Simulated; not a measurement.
## VPbO3 under changes of volume

One of the cells (12.164 Å³/atom); the others are scaled copies at fixed shape and fractional positions:

```
CELL_PARAMETERS angstrom
3.93257 0.00000 0.00000
0.00000 3.93257 0.00000
0.00000 0.00000 3.93257
ATOMIC_POSITIONS crystal
Pb 0.00000 0.00000 0.00000
V 0.50000 0.50000 0.50000
O 0.50000 0.00000 0.50000
O 0.50000 0.50000 0.00000
O 0.00000 0.50000 0.50000
```

The cell comes from a database or a generator and needn't be the stable form of this composition.

| Quantity | Value |
| --- | --- |
| Program | unnamed code |
| Functional | PBE |
| Potentials or basis | built-in PAW |
| Cutoff | 420 eV (not typed: the program's choice for these potentials) |
| k mesh | 7 × 7 × 7 |
| Occupations | fermi-dirac, width 0.05 eV |
| Spin | collinear spin, ferromagnetic start |
| Starting moments | [0.0, 2.0, 0.0, 0.0, 0.0] μB |

```csv
volume (Å³/atom),energy over the lowest point (meV/atom),pressure (GPa),moment (μB per cell)
11.434,6.36,6.4,0.00
11.677,0.00,2.1,0.00
11.920,7.93,-0.5,0.86
12.164,?,?,?
12.407,19.47,-6.9,0.89
12.893,48.41,-11.9,0.98
```

What does the run at 12.164 Å³/atom give?

Energy over the lowest point 11.22 meV/atom; pressure -3.9 GPa; moment 0.88 μB per cell.

The energies don't lie on one smooth curve, so no fit is given. The run at 11.677 Å³/atom lies farthest off, from a change of basis, grid or state.

Energies are extrapolated to zero smearing.

Caveats: the starting moments weren't kept (some runs).

Run times: 6 timed runs behind this (PBE single point; inputs of 5 atoms) needed 6.5 to 8.9 s of wall time each (median 6.8 s), on 2 threads of Arm Neoverse N1. Launch command: `dft run input.yaml --threads 2 --pin off --max-ram 5120MiB --backend cpu --events-out ev --progress --plain --runs-dir out`. The hosts were shared, so the times are rough. The program was a development build.
